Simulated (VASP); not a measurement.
FeAs2 (k07): single point with PBEsol

**Experimental background.**

“Huge Thermoelectric Power Factor: FeSb2 versus FeAs2 and RuSb2”, 2009, arxiv:0910.0784 reports, for a bulk crystal of FeAs2: band gap 0.2 eV (from transport).

The system is FeAs2 (k07).

```
Fe As
1.0
     5.30120    0.00000    0.00000
     0.00000    5.98580    0.00000
     0.00000    0.00000    2.88220
Fe As
2 4
Direct
  0.00000 0.00000 0.00000
  0.50000 0.50000 0.50000
  0.17630 0.36240 0.00000
  0.82370 0.63760 0.00000
  0.67630 0.13760 0.50000
  0.32370 0.86240 0.50000
```

| Quantity | Value |
| --- | --- |
| Program | VASP 6.6.1 |
| Task | single point |
| Functional | PBEsol |
| Potentials or basis | VASP PAW PBE potentials, release 64 (Fe, As) |
| Cutoff | 520 eV |
| k mesh | 4 × 4 × 6 |
| Occupations | gaussian, width 0.1 eV |
| Spin | no spin polarisation |
| Dipole correction | no |
| Further INCAR settings | ALGO = Normal; EDIFF = 1e-06; NBANDS = 27 |

| Quantity | Value |
| --- | --- |
| Pressure | -5.3 GPa |
| Largest force | 0.371 eV/Å |
| Band gap on the k mesh | 0.26 eV, indirect (least direct gap 0.47 eV) |

Forces in eV/Å, atoms in the order of the input:
```
Fe   0.000  0.000  0.000
Fe   0.000  0.000  0.000
As   0.318 -0.191  0.000
As  -0.318  0.191  0.000
As   0.318  0.191  0.000
As  -0.318 -0.191  0.000
```

Stress tensor (GPa, compression positive):
```
-5.27  0.00  0.00
 0.00 -5.37  0.00
 0.00  0.00 -5.14
```

Levels at points of the mesh, in eV from the valence-band top:
```tsv
k point	band 15	band 16	band 17	band 18	band 19	band 20	band 21	band 22
(0.00, 0.00, 0.00)	-0.56	-0.20	-0.17	-0.09	1.62	2.52	4.26	4.80
(0.50, 0.00, 0.00)	-0.59	-0.59	-0.18	-0.18	3.19	3.19	3.62	3.62
(0.00, 0.50, 0.00)	-0.24	-0.24	-0.21	-0.21	2.41	2.41	2.94	2.94
(0.50, 0.50, 0.00)	-1.02	-1.02	-0.13	-0.13	1.36	1.36	4.33	4.33
(0.00, 0.00, 0.50)	-0.93	-0.93	-0.33	-0.33	0.54	0.54	1.88	1.88
(0.50, 0.00, 0.50)	-0.91	-0.91	-0.45	-0.45	0.81	0.81	1.76	1.76
(0.00, 0.50, 0.50)	-0.94	-0.94	-0.37	-0.37	0.51	0.51	0.88	0.88
(0.50, 0.50, 0.50)	-0.80	-0.80	-0.03	-0.03	0.58	0.58	2.45	2.45
```

Run time: 86 s on 1 thread of Intel(R) Xeon(R) Platinum 8259CL CPU @ 2.50GHz (Skylake/Cascade Lake), with other jobs on the host, peak memory 0.24 GiB.

A measured gap of FeAs2 is 0.2 eV (from transport; “Huge Thermoelectric Power Factor: FeSb2 versus FeAs2 and RuSb2”, 2009, arxiv:0910.0784); the calculated 0.26 eV misses it by +0.06 eV. Spin-orbit coupling on As is left out. The value is that of PBEsol on a finite k mesh, which can miss the band edges, without temperature or zero-point motion.

Caveat: the PAW data sets were made with another functional, which shifts forces and pressure a little. Spin polarisation is off, so any magnetic state and its effect on volume and gap are missing.
